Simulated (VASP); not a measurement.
# CsI (Fm-3m) in VASP: a series of runs

The runs below take CsI through relaxation of cell and atoms, atomic charges, single point, with RPBE+D4, HSE03, PBEsol+D3, PBEsol.

Program: VASP 6.6.1. These are calculated values, not measurements. Logs are shortened: lines on timing, memory, paths and dates and some standing lists are left out, and cuts for length are marked.

## Step 1: The crystal as given

The structure is cubic, space group Fm-3m (No. 225). The conventional cell has a = 7.810 Å, b = 7.810 Å, c = 7.810 Å, α = 90.00°, β = 90.00°, γ = 90.00°. Cs (site symmetry m-3m) has 6 I at 3.91 Å as nearest neighbours. I (site symmetry m-3m) has 6 Cs at 3.91 Å as nearest neighbours.

The cell comes from a database or a generator and needn't be the stable form of this composition.

## Step 2: Relaxation of cell and atoms, RPBE+D4

File INCAR:

```
SYSTEM = CsI
PREC     = Accurate       ! precision mode
ENCUT    = 600            ! plane-wave cutoff, eV
EDIFF    = 1E-7           ! SCF threshold, eV
ISMEAR   = -1             ! smearing method
SIGMA    = 0.05           ! smearing width, eV
LREAL    = .FALSE.        ! projectors in reciprocal space
LASPH    = .TRUE.         ! aspherical terms in the spheres
NELM     = 80             ! most SCF steps
ALGO     = Normal         ! electronic algorithm
ISIF     = 3              ! what is computed and relaxed
LWAVE    = .FALSE.        ! write WAVECAR
LCHARG   = .FALSE.        ! write CHGCAR
GGA      = RP             ! functional
IVDW     = 13             ! dispersion correction
IBRION   = 2              ! ionic algorithm
NSW      = 40             ! ionic steps
EDIFFG   = -0.01          ! ionic threshold
```

File KPOINTS:

```
regular mesh
0
G
  6 6 6
  0 0 0
```

File POSCAR:

```
CsI
1.0
    0.0000000000      3.9050812520      3.9050812520
    3.9050812520      0.0000000000      3.9050812520
    3.9050812520      3.9050812520      0.0000000000
Cs I
1 1
Direct
    0.0000000000      0.0000000000      0.0000000000
    0.5000000000      0.5000000000      0.5000000000
```

Potentials or basis: VASP PAW PBE potentials, release 64 (Cs_sv, I).

The run is started by

```console
cat potpaw_PBE.64/Cs_sv/POTCAR potpaw_PBE.64/I/POTCAR > POTCAR
mpirun -np 1 vasp_std > vasp.out
```

OUTCAR:

```text
SYSTEM = CsI
   PREC = Accurate
   ENCUT = 600
   EDIFF = 1E-7
   ISMEAR = -1
   LREAL = .FALSE.
   LASPH = .TRUE.
   NELM = 80
   ISIF = 3
   GGA = RP
   IVDW = 13
   IBRION = 2
   NSW = 40
   EDIFFG = -0.01

 ion  position               nearest neighbor table
   1  0.000  0.000  0.000-
   2  0.500  0.500  0.500-

  LATTYP: Found a face centered cubic cell.
 ALAT       =     7.8101625040

  Lattice vectors:

 A1 = (   0.0000000000,   3.9050812520,   3.9050812520)
 A2 = (   3.9050812520,   0.0000000000,   3.9050812520)
 A3 = (   3.9050812520,   3.9050812520,   0.0000000000)

Analysis of symmetry for initial positions (statically):
=====================================================================
 Subroutine PRICEL returns:
 Original cell was already a primitive cell.

 Routine SETGRP: Setting up the symmetry group for a
 face centered cubic supercell.

 Subroutine GETGRP returns: Found 48 space group operations
 (whereof 48 operations were pure point group operations)
 out of a pool of 48 trial point group operations.

The static configuration has the point symmetry O_h .

Analysis of symmetry for dynamics (positions and initial velocities):
=====================================================================
 Subroutine PRICEL returns:
 Original cell was already a primitive cell.

 Routine SETGRP: Setting up the symmetry group for a
 face centered cubic supercell.

 Subroutine GETGRP returns: Found 48 space group operations
 (whereof 48 operations were pure point group operations)
 out of a pool of 48 trial point group operations.

The dynamic configuration has the point symmetry O_h .

 Subroutine INISYM returns: Found 48 space group operations
 (whereof 48 operations are pure point group operations),
 and found     1 'primitive' translations

----------------------------------------------------------------------------------------

                                     Primitive cell

  volume of cell :     119.1023

  direct lattice vectors                    reciprocal lattice vectors
     0.000000000  3.905081252  3.905081252    -0.128038309  0.128038309  0.128038309
     3.905081252  0.000000000  3.905081252     0.128038309 -0.128038309  0.128038309
     3.905081252  3.905081252  0.000000000     0.128038309  0.128038309 -0.128038309

  length of vectors
     5.522618869  5.522618869  5.522618869     0.221768856  0.221768856  0.221768856

[... 52 lines left out ...]
 -0.333333  0.500000  0.166667     12.000000
   k-points           NKPTS =     16   k-points in BZ     NKDIM =     16   number of bands    NBANDS=     12
   number of dos      NEDOS =    301   number of ions     NIONS =      2
   total plane-waves  NPLWV = 110592
   dimension x,y,z NGX =    48 NGY =   48 NGZ =   48
   dimension x,y,z NGXF=    96 NGYF=   96 NGZF=   96
   ions per type =               1   1
   NGX,Y,Z   is equivalent  to a cutoff of  14.45, 14.45, 14.45 a.u.
   NGXF,Y,Z  is equivalent  to a cutoff of  28.90, 28.90, 28.90 a.u.
 SYSTEM =  CsI
   PREC   = accura    normal or accurate (medium, high low for compatibility)
   ISTART =      0    job   : 0-new  1-cont  2-samecut
   ICHARG =      2    charge: 1-file 2-atom 10-const
   ISPIN  =      1    spin polarized calculation?
   LNONCOLLINEAR =      F non collinear calculations
   LSORBIT =      F    spin-orbit coupling
   LASPH  =      T    aspherical Exc in radial PAW
   ENCUT  =  600.0 eV  44.10 Ry    6.64 a.u.  11.03 11.03 11.03*2*pi/ulx,y,z
   NELM   =     80;   NELMIN=  2; NELMDL= -5     # of ELM steps
   EDIFF  = 0.1E-06   stopping-criterion for ELM
   LREAL  =      F    real-space projection
   EDIFFG = -.1E-01   stopping-criterion for IOM
   NSW    =     40    number of steps for IOM
   IBRION =      2    ionic relax: 0-MD 1-quasi-New 2-CG
   NFREE  =      1    steps in history (QN), initial steepest desc. (CG)
   ISIF   =      3    stress and relaxation
   ISYM   =      2    0-nonsym 1-usesym 2-fastsym
   POTIM  = 0.5000    time-step for ionic-motion
   TEBEG  =    0.0;   TEEND  =   0.0 temperature during run
   PSTRESS=    0.0 pullay stress
   NELECT =      16.0000    total number of electrons
   NUPDOWN=      -1.0000    fix difference up-down
   EMIN   =  10.00;   EMAX   =-10.00  energy-range for DOS
   EFERMI =   0.00;   METHOD = LEGACY
   ISMEAR =    -1;   SIGMA  =   0.05  broadening in eV -4-tet -1-fermi 0-gaus
   EFERMI_NEDOS =   21; number of points for ismear=-14 and -15
   IALGO  =     38    algorithm
   IMIX   =      4    mixing-type and parameters
     AMIX     =   0.40;   BMIX     =  1.00
     AMIX_MAG =   1.60;   BMIX_MAG =  1.00
  volume/ion in A,a.u.               =      59.55       401.87
  Fermi-wavevector in a.u.,A,eV,Ry     =   0.838445  1.584432  9.564767  0.702991
  Thomas-Fermi vector in A             =   1.952501
   LORBIT       =      0    0 simple, 1 ext, 2 COOP (PROOUT), +10 PAW based schemes
   GGA     = RP    functional components
   LHFCALC =     F    Hartree Fock is set to
   AEXX    =    0.0000 exact exchange contribution
   IVDW    =    13    specifies the selected vdW correction
   LEPSILON=     F    determine dielectric tensor
   LRPA    =     F    only Hartree local field effects (RPA)
 conjugate gradient relaxation of ions
 non-spin polarized calculation
  energy-cutoff  :      600.00
  volume of cell :      119.10
 maximum number of plane-waves:      3996
 NGX is ok and might be reduce to    48
   NGX = 23   NGY = 23   NGZ = 23

--------------------------------------- Ionic step        1  -------------------------------------------

 number of electron      15.9999999 magnetization

 Free energy of the ion-electron system (eV)
  ---------------------------------------------------
  ext. energy  EPLUGINS =         0.00000000
  ---------------------------------------------------
  free energy    TOTEN  =        -5.17149885 eV

  energy without entropy =       -5.17149885  energy(sigma->0) =       -5.17149885

------------------------ aborting loop because EDIFF is reached ----------------------------------------

  DFT-D4 for vdW energy calculation

  Edisp (eV):   -0.45113
[... 111 lines left out ...]
--------------------------------------- Ionic step        4  -------------------------------------------

 number of electron      16.0000001 magnetization

 Free energy of the ion-electron system (eV)
  ---------------------------------------------------
  ext. energy  EPLUGINS =         0.00000000
  ---------------------------------------------------
  free energy    TOTEN  =        -5.19819108 eV

  energy without entropy =       -5.19819108  energy(sigma->0) =       -5.19819108

 E-fermi :   0.3530     XC(G=0):  -6.2609

 val. band max:       -0.8108023689   @ k =   0.0000   0.0000   0.0000
 cond. band min:       3.2852173299   @ k =   0.0000   0.0000   0.0000
 fundamental gap:      4.0960196989
 Fermi energy:         0.3529889247

 k-point     1 :       0.0000    0.0000    0.0000
  band No.  band energies     occupation
      1     -20.9001      2.00000
      2     -10.9223      2.00000
      3      -7.7026      2.00000
      4      -7.7026      2.00000
      5      -7.7026      2.00000
      6      -0.8108      2.00000
      7      -0.8108      2.00000
      8      -0.8108      2.00000
      9       3.2852      0.00000
     10       5.0122      0.00000
     11       5.0122      0.00000
     12       5.0122      0.00000
[... 256 lines left out ...]
  FREE ENERGIE OF THE ION-ELECTRON SYSTEM (eV)
  ---------------------------------------------------
  free  energy   TOTEN  =        -5.6282183594 eV

  energy  without entropy=       -5.6282183594  energy(sigma->0) =       -5.62821836

 reached required accuracy - stopping structural energy minimisation
```

OSZICAR:

```text
N       E                     dE             d eps       ncg     rms          rms(c)
DAV:   1     0.101646755002E+03    0.10165E+03   -0.64887E+03   384   0.120E+03
DAV:   2     0.347789088987E+01   -0.98169E+02   -0.92738E+02   632   0.163E+02
DAV:   3    -0.514190748166E+01   -0.86198E+01   -0.86003E+01   484   0.581E+01
[... 46 lines left out ...]
DAV:   6    -0.519818978673E+01   -0.11033E-05   -0.28469E-06   436   0.104E-02    0.618E-03
DAV:   7    -0.519819228671E+01   -0.25000E-05   -0.10352E-06   396   0.913E-03    0.115E-02
DAV:   8    -0.519819169427E+01    0.59244E-06   -0.48954E-08   328   0.172E-03    0.540E-03
DAV:   9    -0.519819113410E+01    0.56017E-06   -0.49465E-08   272   0.150E-03    0.241E-04
DAV:  10    -0.519819107966E+01    0.54435E-07   -0.50577E-09   228   0.665E-04
   4 F= -.56282184E+01 E0= -.56282184E+01  d E =-.558598E-02
```

Wall time 2.5 min (1 thread of Intel Xeon Platinum 8375C at 2.90GHz (Ice Lake), shared host); peak memory 0.35 GiB.

Results:

| Property | Result |
| --- | --- |
| Free energy | -5.6282 eV |
| Relaxed volume | 62.17 Å³/atom |
| Relaxed cell | a = 5.603 Å, b = 5.603 Å, c = 5.603 Å, α = 60.00°, β = 60.00°, γ = 60.00° |
| Space group after relaxing (to 0.05 Å) | Fm-3m (No. 225) |
| Energy gained by relaxing | 2.8 meV/atom |
| Ionic steps | 4 |
| Pressure after relaxing | 0.0 GPa |
| Band gap on the k mesh | 4.10 eV, direct |
| Dispersion energy per atom | -0.215 eV |

The path:
| step | energy change (eV) | largest force (eV/Å) | pressure (GPa) | volume (Å³) |
| --- | --- | --- | --- | --- |
| 1 | 0.0000 | 0.0000 | 0.36 | 119.10 |
| 2 | -0.0039 | 0.0000 | 0.19 | 121.42 |
| 3 | -0.0054 | 0.0000 | -0.06 | 125.26 |
| 4 | -0.0056 | 0.0000 | 0.00 | 124.35 |

Final structure:
```yaml
crystal:
  lattice:
    - [0.00000, 3.96159, 3.96159]
    - [3.96159, 0.00000, 3.96159]
    - [3.96159, 3.96159, 0.00000]
  atoms:
    - { symbol: Cs, position: [0.00000, 0.00000, 0.00000] }
    - { symbol: I, position: [0.50000, 0.50000, 0.50000] }
```

Caveat: the PAW data sets were made with another functional, which shifts forces and pressure a little; spin-orbit coupling is left out, which moves the levels of the heavy elements. A k mesh can miss the band edges.

(Continued in part 2 of 3.)
